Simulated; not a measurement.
HfOs:

```
Os Hf
1.0
     3.23900    0.00000    0.00000
     0.00000    3.23900    0.00000
     0.00000    0.00000    3.23900
Os Hf
1 1
Direct
  0.50000 0.50000 0.50000
  0.00000 0.00000 0.00000
```

Base run:

- Program: an electronic-structure code
- Functional: HSE06
- Potentials or basis: built-in PAW
- Cutoff: 420 eV
- Density cutoff: 1680 eV
- k mesh: 5 × 5 × 5
- Occupations: fermi-dirac, width 0.05 eV
- Spin: no spin polarisation

Its results: band gap on the k mesh 0.79 eV, indirect (least direct gap 1.03 eV).

Problem. After a change of settings the same cell gave: band gap on the k mesh 1.43 eV, indirect (least direct gap 1.69 eV). Which change was it?
A. functional from HSE06 to r2SCAN; cutoff from 420 eV to 500 eV; density cutoff from 1680 eV to 2000 eV
B. functional from HSE06 to r2SCAN0; cutoff from 420 eV to 500 eV; density cutoff from 1680 eV to 2000 eV
C. functional from HSE06 to PBEsol; k mesh from 5 × 5 × 5 to 8 × 8 × 8
D. functional from HSE06 to PBE0

Solution. D.

Caveats: odd divisions of the mesh miss points on the zone boundary, where band edges often lie, so the gap on the mesh can be too wide; spin-orbit coupling is left out, which moves the levels of the heavy elements; the density of states is complete only up to the lowest level of the last band computed.

Not every run made on this cell is shown here.

Timing: 7 timed runs behind this (inputs of 2 atoms) took 1.4 to 27 s of wall time each (median 2.4 s), on 2 threads of Arm Neoverse V1 or Arm Neoverse V2. Among them: PBEsol band structure, 2.4 s. Launch command: `dft run input.yaml --threads 2 --pin off --max-ram 5632MiB --backend cpu --events-out ev --progress --plain --runs-dir out`. The hosts were shared, so the times are rough. The program was a development build.
